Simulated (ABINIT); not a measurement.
# CrB2 (P6/mmm) in ABINIT: notebook, part 2 of 2

ABINIT 10.8.3 (patched build). The steps go on from the part before.

## (3) Single point, LDA, collinear spin, ferromagnetic start (cell relaxed)

run.abi

```
pp_dirpath "./"
pseudos "Cr.upf, B.upf"

acell 3*1.0 Angstrom
rprim
     2.9462731100     0.0000000000     0.0000000000
    -1.4731365600     2.5515473600     0.0000000000
     0.0000000000     0.0000000000     2.8589762300
ntypat 2
znucl 24 5
natom 3
typat 1 2 2
xcart
     0.0000000000     0.0000000000     0.0000000000
     2.7838246578     1.6072418854     2.7013410358
    -0.0000000341     3.2144838190     2.7013410358
chkprim 0
chksymtnons 0
tolsym 1.0e-6

ecut 47.0

kptopt 1
ngkpt 8 8 7
nshiftk 1
shiftk 0.0 0.0 0.0

ixc 7

nband 15
occopt 3
tsmear 0.05 eV

nsppol 2
spinat
     0.0000000000     0.0000000000     3.0000000000
     0.0000000000     0.0000000000     0.0000000000
     0.0000000000     0.0000000000     0.0000000000

nstep 100
tolvrs 1.0e-10

iomode 3
prtwf 0
prtden 0
prteig 0
prtebands 0
enunit 1
```

Potentials or basis: PseudoDojo NC SR LDA v0.4.1 standard.

The run is started by

```console
mpirun --bind-to none -np 4 abinit run.abi > log 2>&1
```

Hardware: 4 MPI ranks of Arm Neoverse V2, shared host.

It converged, with:

```
Free energy                                           : -2582.2668 eV
Pressure                                              : 0.2 GPa
Band gap on the k mesh                                : none (metal or under the smearing width)
Net moment                                            : 0.30 μB per cell
Site moments                                          : Cr +0.27; B +0.01 μB
Valence electrons inside the program's atomic spheres : Cr 12.00; B 3.00
```

Stress tensor (GPa, compression positive):
```
0.10 0.00 0.00
0.00 0.10 0.00
0.00 0.00 0.45
```

Levels at points of the mesh, in eV from the Fermi level:
Spin up:
```tsv
k point	band 8	band 9	band 10	band 11	band 12	band 13
(0.00, 0.00, 0.00)	-3.97	-2.30	-0.46	-0.46	2.60	2.60
(0.50, 0.00, 0.00)	-4.25	-4.15	-0.83	-0.02	0.54	3.79
```
Spin down:
```tsv
k point	band 7	band 8	band 9	band 10	band 11	band 12	band 13	band 14
(0.00, 0.00, 0.00)	-4.64	-3.72	-2.28	-0.24	-0.24	2.79	2.79	4.71
(0.50, 0.00, 0.00)	-4.78	-4.05	-4.03	-0.63	0.27	0.85	3.81	6.36
```

## (4) Relaxation of cell and atoms, LDA, collinear spin, ferromagnetic start

run.abi

```
# Pseudopotentials
pp_dirpath "./"
pseudos "Cr.upf, B.upf"

# Structure
acell 3*1.0 Angstrom
rprim
     2.9700000000     0.0000000000     0.0000000000
    -1.4850000000     2.5720954492     0.0000000000
     0.0000000000     0.0000000000     3.0700000000
ntypat 2
znucl 24 5
natom 3
typat 1 2 2
chkprim 0
chksymtnons 0
tolsym 1.0e-6
xred
            0.0            0.0            0.0
            2/3            1/3            1/2
            1/3            2/3            1/2

# Plane-wave basis
ecut 47.0
ecutsm 0.5

# k points
kptopt 1
ngkpt 8 8 7
nshiftk 1
shiftk 0.0 0.0 0.0

# Exchange and correlation
ixc 7

# Bands and occupations
nband 15
occopt 3
tsmear 0.05 eV

# Spin
nsppol 2
spinat
     0.0000000000     0.0000000000     3.0000000000
     0.0000000000     0.0000000000     0.0000000000
     0.0000000000     0.0000000000     0.0000000000

# SCF cycle
nstep 80
tolvrs 1.0e-12

# Output
iomode 3
prteig 0
prtebands 0
prtwf 0
prtden 0

# Relaxation
ionmov 2
optcell 2
ntime 50
tolmxf 2.0e-5
dilatmx 1.08
```

The run is started by

```console
mpirun --bind-to none -np 4 abinit run.abi > log 2>&1
```

Hardware: 4 MPI ranks of Arm Neoverse V2, shared host.

Results (log left out):

```yaml
Free_energy: -2582.2653 eV
Relaxed_volume: 7.16 Å³/atom
Relaxed_cell: a = 2.946 Å, b = 2.946 Å, c = 2.859 Å, α = 90.00°, β = 90.00°, γ = 120.00°
Space_group_after_relaxing_to_0.05_Å: P6/mmm (No. 191)
Energy_gained_by_relaxing: 42.2 meV/atom
Ionic_steps: 12
Pressure_after_relaxing: 0.0 GPa
Band_gap_on_the_k_mesh: none (metal or under the smearing width)
Net_moment: 0.00 μB per cell
```

Step by step:
| step | energy change (eV) | largest force (eV/Å) | pressure (GPa) | volume (Å³) |
| --- | --- | --- | --- | --- |
| 1 | 0.0000 | 0.0000 | -18.97 | 23.45 |
| 2 | -0.1040 | 0.0000 | -4.30 | 22.12 |
| 3 | -0.1158 | 0.0000 | 0.90 | 21.69 |
| 4 | -0.1212 | 0.0000 | 1.51 | 21.60 |
| 5 | -0.1258 | 0.0000 | 0.59 | 21.58 |
| 6 | -0.1273 | 0.0000 | -0.53 | 21.58 |
| 7 | 0.3780 | 0.0000 | -10.35 | 21.91 |
| 8 | -0.1257 | 0.0000 | -1.69 | 21.62 |
| 9 | -0.1252 | 0.0000 | -2.41 | 21.66 |
| 10 | -0.1265 | 0.0000 | -0.08 | 21.50 |
| 11 | -0.1265 | 0.0000 | 0.03 | 21.49 |
| 12 | -0.1265 | 0.0000 | 0.00 | 21.49 |

Final structure:
```xyz
3
Lattice="2.9463 0.0000 0.0000 -1.4731 2.5515 0.0000 0.0000 0.0000 2.8590" Properties=species:S:1:pos:R:3 pbc="T T T"
Cr    0.0000    0.0000    0.0000
B     1.4731    0.8505    1.4295
B     0.0000    1.7010    1.4295
```

Caveat: the starting moments collapsed, and a magnetic state may lie lower. Zero-point motion and thermal expansion aren't in these numbers.

## (5) Single point, LDA, collinear spin, ferromagnetic start (cell relaxed)

run.abi

```
pp_dirpath "./"
pseudos "Cr.upf, B.upf"

acell 3*1.0 Angstrom
rprim
     2.9462731200     0.0000000000     0.0000000000
    -1.4731365600     2.5515473700     0.0000000000
     0.0000000000     0.0000000000     2.8589762500
ntypat 2
znucl 24 5
natom 3
typat 1 2 2
xcart
     0.0000000000     0.0000000000     0.0000000000
     1.4731365747     0.8505157815     1.4294881250
    -0.0000000147     1.7010315885     1.4294881250 Angstrom
chkprim 0
chksymtnons 0
tolsym 1.0e-6

ecut 1278.935154 eV

kptopt 1
ngkpt 8 8 7
nshiftk 1
shiftk 0.0 0.0 0.0

ixc 7

nband 15
occopt 3
tsmear 0.00183747

nsppol 2
spinat
     0.0000000000     0.0000000000     3.0000000000
     0.0000000000     0.0000000000     0.0000000000
     0.0000000000     0.0000000000     0.0000000000

nstep 100
tolvrs 1.0e-10

iomode 3
prtwf 0
prtden 0
prteig 0
prtebands 0
enunit 1
```

Potentials or basis: PseudoDojo NC SR LDA v0.4.1 standard.

The run is started by

```console
mpirun --bind-to none -np 4 abinit run.abi > log 2>&1
```

run.abo:

```text
.Version 10.8.3 of ABINIT
 Symmetries : space group P6/m m m (#191); Bravais hP (primitive hexag.)
================================================================================
 Values of the parameters that define the memory need of the present run
     intxc =       0    ionmov =       0      iscf =       7    lmnmax =       6
     lnmax =       6     mgfft =      36  mpssoang =       3    mqgrid =    3001
     natom =       3  nloc_mem =       1    nspden =       2   nspinor =       1
    nsppol =       2      nsym =      24    n1xccc =    2501    ntypat =       2
    occopt =       3   xclevel =       1
       mpw =        2261          nfft =       46656          nkpt =          40
================================================================================
================================================================================

--------------------------------------------------------------------------------
------------- Echo of variables that govern the present computation ------------
--------------------------------------------------------------------------------
 -outvars: echo values of preprocessed input variables --------
            acell      1.8897261259E+00  1.8897261259E+00  1.8897261259E+00 Bohr
              amu      5.19961000E+01  1.08110000E+01
          chkprim           0
      chksymtnons           0
             ecut      4.70000000E+01 Hartree
           enunit           1
              ixc           7
         kptrlatt        8    0    0      0    8    0      0    0    7
          kptrlen      3.78187748E+01
            natom           3
[... 207 lines left out ...]
local_psp           : -7.01555927118458E+01
non_local_psp       : -6.72177486639307E+00
internal            : -9.48959189813966E+01
'-kT*entropy'       : -6.34792450025677E-04
total_energy        : -9.48965537738466E+01
total_energy_eV     : -2.58226677815265E+03
band_energy         : -7.30875291187760E+00
...

 Cartesian components of stress tensor (hartree/bohr^3)
  sigma(1 1)= -3.32631223E-06  sigma(3 2)=  0.00000000E+00
  sigma(2 2)= -3.32634039E-06  sigma(3 1)=  0.00000000E+00
  sigma(3 3)= -1.52062080E-05  sigma(2 1)=  0.00000000E+00

-Cartesian components of stress tensor (GPa)         [Pressure=  2.1437E-01 GPa]
- sigma(1 1)= -9.78634845E-02  sigma(3 2)=  0.00000000E+00
- sigma(2 2)= -9.78643129E-02  sigma(3 1)=  0.00000000E+00
- sigma(3 3)= -4.47382085E-01  sigma(2 1)=  0.00000000E+00

== END DATASET(S) ==============================================================
================================================================================

 -outvars: echo values of variables after computation  --------
            acell      1.8897261259E+00  1.8897261259E+00  1.8897261259E+00 Bohr
           etotal     -9.4896553774E+01
            fcart     -2.5793245548E-28 -7.4458686256E-28 -0.0000000000E+00
                       5.1586491096E-28  1.0424216076E-27 -0.0000000000E+00
                      -2.5793245548E-28 -2.9783474502E-28 -0.0000000000E+00
            rprim      2.9462731200E+00  0.0000000000E+00  0.0000000000E+00
                      -1.4731365600E+00  2.5515473700E+00  0.0000000000E+00
                       0.0000000000E+00  0.0000000000E+00  2.8589762500E+00
           strten     -3.3263122300E-06 -3.3263403870E-06 -1.5206208002E-05
                       0.0000000000E+00  0.0000000000E+00  0.0000000000E+00
           xangst      0.0000000000E+00  0.0000000000E+00  0.0000000000E+00
                       1.4731365600E+00  8.5051579000E-01  1.4294881250E+00
                       5.1446999705E-16  1.7010315800E+00  1.4294881250E+00
             xred      0.0000000000E+00  0.0000000000E+00  0.0000000000E+00
                       6.6666666667E-01  3.3333333333E-01  5.0000000000E-01
                       3.3333333333E-01  6.6666666667E-01  5.0000000000E-01
 Calculation completed.
```

What came out:

```yaml
Free_energy: -2582.2668 eV
Pressure: 0.2 GPa
Band_gap_on_the_k_mesh: none (metal or under the smearing width)
Net_moment: 0.30 μB per cell
Site_moments: Cr +0.27; B +0.01 μB
Valence_electrons_inside_the_program's_atomic_spheres: Cr 12.00; B 3.00
```

Levels at points of the mesh, in eV from the Fermi level:
Spin up:
```
           k point  band 7  band 8  band 9  band 10  band 11  band 12  band 13  band 14
(0.00, 0.00, 0.00)   -4.75   -3.97   -2.30    -0.46    -0.46     2.60     2.60     4.68
(0.50, 0.00, 0.00)   -4.81   -4.25   -4.15    -0.83    -0.02     0.54     3.79     6.23
```
Spin down:
```tsv
k point	band 7	band 8	band 9	band 10	band 11	band 12	band 13	band 14
(0.00, 0.00, 0.00)	-4.64	-3.72	-2.28	-0.24	-0.24	2.79	2.79	4.71
(0.50, 0.00, 0.00)	-4.78	-4.05	-4.03	-0.63	0.27	0.85	3.81	6.36
```
